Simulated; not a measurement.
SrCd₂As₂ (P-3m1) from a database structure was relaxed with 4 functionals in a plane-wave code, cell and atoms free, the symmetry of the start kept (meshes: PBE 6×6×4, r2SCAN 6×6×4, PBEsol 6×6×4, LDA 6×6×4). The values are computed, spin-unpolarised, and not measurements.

The r2SCAN result:
```
Sr Cd As
1.0
     4.47783    0.00000    0.00000
    -2.23891    3.87791    0.00000
     0.00000    0.00000    7.44829
Sr Cd As
1 2 2
Direct
  0.00000 0.00000 0.00000
  0.33333 0.66667 0.63193
  0.66667 0.33333 0.36807
  0.66667 0.33333 0.74882
  0.33333 0.66667 0.25118
```

It is trigonal, P-3m1 (No. 164); conventional cell a = 4.478 Å, c = 7.448 Å, 25.87 Å³ an atom. Around Sr lie 6 As at 3.19 Å; around Cd lie 4 As at 2.73–2.84 Å; around As lie 4 Cd at 2.73–2.84 Å and 3 Sr at 3.19 Å.

Q: Order the functionals by the relaxed volume, smallest first.
A. PBEsol
B. LDA
C. r2SCAN
D. PBE

A: B (24.05 Å³/atom), A (24.98 Å³/atom), C (25.87 Å³/atom), D (26.43 Å³/atom).

Q: How does the cell change with PBE?

A: a = 4.516 Å, c = 7.481 Å; the volume differs by +2.2 % from r2SCAN's. Sr is surrounded by 6 As at 3.21 Å; Cd is surrounded by 4 As at 2.75–2.86 Å; As is surrounded by 4 Cd at 2.75–2.86 Å and 3 Sr at 3.21 Å.

Q: What lattice does PBEsol give?

A: a = 4.435 Å, c = 7.330 Å; the volume differs by -3.4 % from r2SCAN's. Sr has 6 As at 3.14 Å; Cd has 4 As at 2.71–2.81 Å; As has 4 Cd at 2.71–2.81 Å and 3 Sr at 3.14 Å.

Q: Held at the r2SCAN cell, what mean stress does PBE find, and does its sign point to its own minimum?

A: Yes. PBE +1.22 GPa, and its relaxed volume is +2.2 % from r2SCAN's. Compression counts positive, so a positive stress asks for a larger cell.

Wall-clock times with 5 atoms in the input: PBE band structure, 5.2 s; PBE relaxation, 8.6 s; PBEsol relaxation, 10 s; LDA relaxation, 11 s; r2SCAN relaxation, 21 s. They ran on 4 threads of Arm Neoverse V2. Launch command: `dft run input.yaml --threads 4 --pin off --max-ram 5529MiB --backend cpu --events-out ev --progress --plain --runs-dir out`. This isn't a like-for-like benchmark. The hosts were shared, so the times are rough. The program was a development build.
